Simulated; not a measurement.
Task: a relaxation of cell and ions of Al2O3, space group R3m, with the DFT code, driven from Python. Give the script and its output. Level of theory: r2SCAN, PAW, cutoff 544 eV, 6×6×6 k-points, fixed occupations.

```
Al O
1.0
     1.50084    0.86651    5.76671
    -1.50084    0.86651    5.76671
     0.00000   -1.73302    5.76671
Al O
2 3
Cartesian
  0.0000 0.0000 13.9623
  0.0000 0.0000 5.3066
  0.0000 0.0000 16.8128
  0.0000 0.0000 7.2293
  0.0000 0.0000 3.3475
```

`al2o3.py`
```python
'''Relax cell and ions of Al2O3.'''

import argparse

import dft
from ase import Atoms
from ase.data import atomic_numbers
from ase.io import write
import numpy as np
import spglib

parser = argparse.ArgumentParser(description='Relax cell and ions of Al2O3.')
parser.add_argument('--k-length', type=int, default=16, help='k-point sampling')
parser.add_argument('--occupations', default='Fixed', help='how the bands are filled')
args = parser.parse_args()

def edges_and_angles(cell):
    cell = np.asarray(cell)
    a, b, c = np.linalg.norm(cell, axis=1)
    cosines = cell[1] @ cell[2] / (b * c), cell[0] @ cell[2] / (a * c), cell[0] @ cell[1] / (a * b)
    return (a, b, c, *np.degrees(np.arccos(cosines)))

vectors = np.array([
    [1.50084, 0.86651, 5.76671],
    [-1.50084, 0.86651, 5.76671],
    [0.0, -1.73302, 5.76671],
])
crystal = (
    dft.Lattice.of(vectors)
    .atom('Al', (0.80706, 0.80706, 0.80706))
    .atom('Al', (0.30674, 0.30674, 0.30674))
    .atom('O', (0.97183, 0.97183, 0.97183))
    .atom('O', (0.41788, 0.41788, 0.41788))
    .atom('O', (0.19349, 0.19349, 0.19349))
)

# edges free, angles fixed
setup = (
    crystal.calculation()
    .functional(dft.Functional.R2SCAN)
    .basis(20 * dft.Ha)
    .kpoints(length=args.k_length)
    .occupations(args.occupations)
    .relax(max_steps=60, fix_cell=['angles'], stress_tolerance=0.1)
    .potential()
)
steps = []


def collect(event):
    if event['event'] == 'relax_step':
        steps.append(event['data'])


outcome = setup.session().plan().execute(on_event=collect)
data = outcome.report
for s in steps:
    flag = '' if s['accepted'] else '  (rejected)'
    print('step %2d  E = %.5f eV  largest force component = %.4f eV/A%s' % (s['step'], s['lagrangian_ev'], s['allowed_force_max_ev_ang'], flag))

first, last = steps[0], steps[-1]
symbols = [site.symbol for site in outcome.lattice.sites]
print(f'energy gained {first["lagrangian_ev"] - last["lagrangian_ev"]:.4f} eV in {len(steps) - 1} steps')
for label, vectors in (('before', first['cell_ang']), ('after', outcome.lattice.cell_ang)):
    print(label, 'a b c (A) {:.4f} {:.4f} {:.4f}  angles {:.2f} {:.2f} {:.2f}'.format(*edges_and_angles(vectors)), f' V = {abs(np.linalg.det(vectors)):.3f} A^3')
print('final stress xx yy zz (GPa, compression positive):', np.round(np.diag(data['stress_gpa']), 3) + 0.0)

relaxed = Atoms(symbols, positions=[site.position_ang for site in outcome.lattice.sites], cell=outcome.lattice.cell_ang, pbc=True)
write('relaxed.extxyz', relaxed, format='extxyz')

change = np.array(last['positions_ang']) @ np.linalg.inv(last['cell_ang']) - np.array(first['positions_ang']) @ np.linalg.inv(first['cell_ang'])
moved = np.linalg.norm(change @ np.array(last['cell_ang']), axis=1)
print('displacement within the cell, strain taken out (A):', ' '.join(f'{s}:{d:.3f}' for s, d in zip(symbols, moved)))

print('relaxed fractional positions')
for site in outcome.lattice.sites:
    print(f'  {site.symbol:2s}', ' '.join(f'{v % 1:8.5f}' for v in np.round(site.position_frac, 5)))

fractions = [site.position_frac for site in outcome.lattice.sites]
numbers = [atomic_numbers[s] for s in symbols]
for tolerance in (1e-3, 1e-2, 1e-1):
    print(f'space group at {tolerance} A:', spglib.get_spacegroup((outcome.lattice.cell_ang, fractions, numbers), symprec=tolerance))

energy = data['free_energy_ev']
print('Al2O3: {:.6f} eV = {:.6f} Ry = {:.6f} Ha'.format(energy, energy / 13.605693, energy / 27.211386))
print('Fermi level {:.4f} eV, {} k-points, {} symmetry operations'.format(data['fermi_energy_ev'], data['n_kpoints'], data['n_symmetry_ops']))

v = outcome.potential()
line = v.v_es_ev.mean(axis=(0, 1))
print('planar mean of the electrostatic potential along the third grid axis (eV):')
print(np.round(line[:: max(len(line) // 12, 1)], 3))
```

```console
$ python al2o3.py
step  1  E = -2794.78399 eV  largest force component = 0.0252 eV/A
step  2  E = -2794.78414 eV  largest force component = 0.0164 eV/A
step  3  E = -2794.78418 eV  largest force component = 0.0074 eV/A
step  4  E = -2794.78425 eV  largest force component = 0.0074 eV/A
energy gained 0.0003 eV in 3 steps
before a b c (A) 6.0215 6.0215 6.0215  angles 28.87 28.87 28.87  V = 44.997 A^3
after a b c (A) 6.0271 6.0271 6.0271  angles 28.87 28.87 28.87  V = 45.124 A^3
final stress xx yy zz (GPa, compression positive): [-0.233 -0.233  0.435]
displacement within the cell, strain taken out (A): Al:0.001 Al:0.000 O:0.001 O:0.000 O:0.000
relaxed fractional positions
  Al  0.80700  0.80700  0.80700
  Al  0.30673  0.30673  0.30673
  O   0.97189  0.97189  0.97189
  O   0.41786  0.41786  0.41786
  O   0.19352  0.19352  0.19352
space group at 0.001 A: R3m (160)
space group at 0.01 A: R3m (160)
space group at 0.1 A: R3m (160)
Al2O3: -2794.784255 eV = -205.412856 Ry = -102.706428 Ha
Fermi level 7.4194 eV, 32 k-points, 6 symmetry operations
planar mean of the electrostatic potential along the third grid axis (eV):
[2.388 1.842 2.465 2.787 2.728 3.15  3.714 4.712 6.395 6.479 5.322 4.022]
```

File `relaxed.extxyz` afterwards:
```text
5
Lattice="1.50224659962835 0.8673224786846281 5.772115867208622 -1.50224659962835 0.8673224786846281 5.772115867208622 -2.2082054144658163e-19 -1.7346449573692562 5.772115867208622" Properties=species:S:1:pos:R:3 pbc="T T T"
Al      -0.00000000       0.00000000      13.97430896
Al      -0.00000000       0.00000000       5.31143098
O       -0.00000000       0.00000000      16.82954931
O       -0.00000000       0.00000000       7.23587019
O       -0.00000000       0.00000000       3.35103004
```

Caveats:
- Total energies depend on the potentials; only differences at equal settings carry meaning. A total without «per atom» is that of the cell as typed.
- Under fixed occupations the level called the Fermi level is the highest filled one on the SCF mesh; off the mesh a filled band can lie a little above it.
- Only differences from the Fermi energy are physical; the zero of the scale is a convention.
- Energies along a relaxation are free energies. Rows at an unchanged volume are solved on a plane-wave basis chosen afresh for that cell, so the energy jumps there and such rows are no steps of the walk.
- Edges and angles are those of the cell as typed, here a primitive one, not of the conventional cell.
- This cell is a computed structure, which may not be the phase found in nature.
- It ran for 25 s on 1 thread of Arm Neoverse V2, with other jobs on the host, peak memory 0.58 GiB.

(Lines on the test bed's own set-up are left out of the output.)
